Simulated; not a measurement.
The system is BiClO.

```
CELL_PARAMETERS angstrom
3.88551 0.00000 0.00000
0.00000 3.88551 0.00000
0.00000 0.00000 7.34890
ATOMIC_POSITIONS crystal
Bi 0.00000 0.50000 0.67096
Bi 0.50000 0.00000 0.32904
Cl 0.50000 0.00000 0.85280
Cl 0.00000 0.50000 0.14720
O 0.50000 0.50000 0.50000
O 0.00000 0.00000 0.50000
```

Base run:

* Program: an electronic-structure code
* Functional: PBEsol
* Potentials or basis: built-in PAW
* Cutoff: 420 eV (not typed: the program's choice for these potentials)
* k mesh: 5 × 5 × 3
* Occupations: fermi-dirac, width 0.05 eV
* Spin: spin-orbit coupling, no magnetisation

Its results: band gap on the k mesh 2.32 eV, indirect (least direct gap 2.76 eV); pressure 0.2 GPa; largest force 0.219 eV/Å.

Task: After a change of settings the same cell gave: band gap on the k mesh 2.28 eV, indirect (least direct gap 2.70 eV); pressure -2.7 GPa; largest force 0.135 eV/Å. Which change was it?
A. k mesh from 5 × 5 × 3 to 7 × 7 × 4; spin from spin-orbit coupling, no magnetisation to no spin polarisation; potential files from those of the base run to others of the same set
B. functional from PBEsol to PBE
C. functional from PBEsol to LDA

Result: C.

LDA binds more tightly than PBEsol, so the same cell stands under less pressure.

Caveats: the k mesh misses the band edges, so the gap on the mesh is wider than the one along the path; the PAW data sets come from PBE, with cores solved anew for the run's functional, which leaves a small shift of forces and pressure.

Wall-clock times with 6 atoms in the input: PBEsol band structure, 6.2 s; LDA band structure with spin-orbit coupling, 68 s; PBEsol band structure with spin-orbit coupling, 2.5 min; PBE band structure with spin-orbit coupling, 3.3 min. They ran on 2 threads of various Arm Neoverse and Intel Xeon processors. Each time covers all that its run computed. The hosts were shared with other jobs. The program was a development build.
